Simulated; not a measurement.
The calculation used DFT PBE, scalar-relativistic, plane waves, PAW.

Cutoff 420 eV; k points 10×10×12 on the computed 2-atom cell (Γ-centred); Gaussian smearing, width 0.10 eV; no spin polarisation.

```
In Te
1.0
    -0.00591    3.12725    2.97625
     3.03012   -0.01745    2.98779
     2.94406    3.05273    0.06861
In Te
1 1
Direct
  0.02875 0.00333 0.00995
  0.47125 0.49667 0.49005
```

**Question.** Is this geometry at equilibrium? Which atom feels the largest force?

**Answer.** It isn't. Atom 2 (Te) feels (0.24, 0.42, 0.93) eV/Å, 1.047 eV/Å in size, and symmetry-related atoms feel the same size.

**Question.** Give all forces and the stress.

**Answer.**
```csv
atom,Fx,Fy,Fz
In1,-0.242,-0.419,-0.928
Te2,0.242,0.419,0.928
```
Stress (GPa, compression positive):
```
 7.17  0.15 -0.60
 0.15  8.24 -0.62
-0.60 -0.62 12.04
```

The PBE single point behind this (2 atoms in its input) took 68 s of wall time on one thread (processor not recorded). The program was a development build.
